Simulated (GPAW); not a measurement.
AlCu3 in GPAW: the effect of target pressure

The system is AlCu3.

```
CELL_PARAMETERS angstrom
0.00000 2.88801 2.88801
2.88801 0.00000 2.88801
2.88801 2.88801 0.00000
ATOMIC_POSITIONS crystal
Cu 0.75000 0.75000 0.75000
Cu 0.25000 0.25000 0.25000
Cu 0.50000 0.50000 0.50000
Al 0.00000 0.00000 0.00000
```

The cell comes from a database or a generator and needn't be the stable form of this composition.

Alike in all runs:

| Property | Result |
| --- | --- |
| Program | GPAW 26.7.0 |
| Task | relaxation of cell and atoms |
| Functional | PBEsol |
| Potentials or basis | PAW data sets generated in the run's folder for this functional |
| Cutoff | 600 eV |
| Basis | pw |
| k mesh | 8 × 8 × 8 |
| Occupations | fermi-dirac, width 0.05 eV |
| Spin | no spin polarisation |

Each run relaxes the cell or the atoms first.

```tsv
target pressure	target pressure	relaxed volume (Å³/atom)
0 GPa	-	12.10
2 GPa	2 GPa	?
5 GPa	5 GPa	11.72
10 GPa	10 GPa	11.42
20 GPa	20 GPa	10.91
30 GPa	30 GPa	10.49
```

Q: What does the run with target pressure 2 GPa give?

A: Relaxed volume 11.94 Å³/atom.

Worked out: In Murnaghan's law V^(-B') rises as a straight line in P. The other rows fit best with B' = 4.6, V0 = 12.10 Å³/atom and B0 = 149 GPa, which gives 11.94 Å³/atom at 2 GPa, against the run's 11.94.

Caveats: with this Cu data set, volumes or pressures lay over 1.5 % or 2 GPa off other programs in two to four cells of ten; the real-space grid changes only in steps as the cell moves.

Time and hardware: 6 timed runs behind this (PBEsol cell relaxation; inputs of 4 atoms) took 94 s to 2.8 min of wall time each (median 2 min), on one thread of Arm Neoverse V2. The hosts were shared with other jobs, which can slow a run.
